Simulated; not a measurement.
## LuPO4 (zircon structure)

Method: PBE, scalar-relativistic; no spin polarisation; PAW, 420 eV, Γ-centred 6×6×6 mesh, 0.05 eV Gaussian smearing; PAW files: the program's generated set soft_2.

```
P Lu O
1.0
    -3.44114    3.44114    2.99860
     3.44114   -3.44114    2.99860
     3.44114    3.44114   -2.99860
P Lu O
2 2 8
Direct
  0.50000 0.50000 0.00000
  0.25000 0.75000 0.50000
  0.75000 0.25000 0.50000
  0.00000 0.00000 0.00000
  0.16114 0.33697 0.82417
  0.58886 0.91303 0.67583
  0.23720 0.91303 0.32417
  0.51280 0.33697 0.17583
  0.66303 0.83886 0.17583
  0.08697 0.76280 0.67583
  0.08697 0.41114 0.32417
  0.66303 0.48720 0.82417
```

The start was a prototype's sites filled with these elements; the Crystallography Open Database holds the compound in this structure.

The cell is relaxed to zero pressure at this level.

| Quantity | Value |
| --- | --- |
| Space group | I4_1/amd (No. 141) |
| Volume | 11.84 Å³/atom |
| Band gap | 5.83 eV |
| Smallest direct gap | 5.83 eV |
| f electrons (orthogonalised atomic orbitals) | Lu 14.00 |
| Formation energy from the elements (0 K, uncorrected) | -2.96 eV/atom |
| Bulk modulus (Birch–Murnaghan) | 134 GPa |
| Shear modulus (Hill) | 67 GPa |
| Young's modulus | 174 GPa |
| Poisson's ratio | 0.29 |
| Elastically stable | yes |

Within 0.6 eV of the edges the projected states are 93 % O 2p at the top of the valence band and 36 % Lu 5d at the bottom of the conduction band. The conduction edge mixes several shells, so no single label fits the gap.

**What was measured.** A measured cell of tetragonal LuPO4 (space group I4_1/amd) at 298.15 K, from the Crystallography Open Database (2009, doi:10.2138/am.2009.2899), has a, c = 6.790, 5.956 Å and 11.44 Å³/atom.

**Comparison.** The computed cell (6.882, 5.997 Å, 11.84 Å³/atom) differs from the database's by +3.5 % in volume, about +1.1 % in length. PBE usually overestimates volumes by a few per cent.

Semilocal functionals underestimate band gaps, commonly by a third or more. These numbers lack spin–orbit coupling.

Wall times with 12 atoms in the input, where recorded: PBE fixed-volume relaxation (7 runs), 23 to 41 s each; PBE single point, 31 s; PBE elastic-constant run, 7.9 min. They ran on 4 threads of Arm Neoverse V2. Launch command: `dft run input.yaml --threads 4 --pin off --max-ram 8192MiB --backend cpu --events-out ev --progress --plain --runs-dir out`. This isn't a like-for-like benchmark. The hosts were shared, so the times are rough. The program was a development build.
